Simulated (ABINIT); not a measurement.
Runs of ABINIT 10.8.3 (patched build) on TiNi. The structure is cubic, space group Pm-3m (No. 221). The conventional cell has a = 2.988 Å, b = 2.988 Å, c = 2.988 Å, α = 90.00°, β = 90.00°, γ = 90.00°. Around Ni (site symmetry m-3m) lie 8 Ti at 2.59 Å. Around Ti (site symmetry m-3m) lie 8 Ni at 2.59 Å. The cell comes from a database or a generator and needn't be the stable form of this composition.

| level | potentials or basis | k mesh | cutoff (eV) | fine-grid cutoff | mesh quality | gap on the mesh (eV) | pressure (GPa) | moment (μB) |
| --- | --- | --- | --- | --- | --- | --- | --- | --- |
| LDA | JTH PAW LDA v2.0 | 5 × 5 × 5 | 816 | 1414.99 eV | coarse | none | - | 0.00 |
| LDA | JTH PAW LDA v2.0 | 7 × 7 × 7 | 816 | 1414.99 eV | not flagged | none | - | 0.00 |
| LDA | JTH PAW LDA v2.0 | 4 × 4 × 4 | 816 | 1414.99 eV | coarse | none | - | 0.00 |
| PBEsol | JTH PAW PBE v2.0 | 4 × 4 × 4 | 1116 | 1714.32 eV | coarse | none | -3.6 | 0.00 |
| PBEsol | JTH PAW PBE v2.0 | 7 × 7 × 7 | 1116 | 1714.32 eV | not flagged | none | (a) | 0.00 |
| PBEsol | JTH PAW PBE v2.0 | 5 × 5 × 5 | 1116 | 1714.32 eV | coarse | none | -1.8 | 0.00 |

Alike in all rows: task single point; spin collinear, ferromagnetic start; cell as given; smearing fermi-dirac 0.05 eV.

Question: Estimate the missing entries.

Answer: (a) -2.8.

Caveats: some runs use coarse meshes; small starting moments can end in a higher magnetic state in this program; the PAW data sets were made with another functional, which shifts forces and pressure a little (some runs).

A gap of «none» marks a metal or a gap under the smearing width.

Runs at the PBE level aren't shown here.

Wall time of the runs with 2 atoms in the input: LDA single point (3 runs), 28 to 69 s each; PBEsol single point (3 runs), 71 s to 2.5 min each. They ran on one thread of Intel Xeon Platinum 8488C (Sapphire Rapids). Launch command: `abinit run.abi > log 2>&1`. Each time covers all that its run computed. The hosts were shared, so the times are rough.
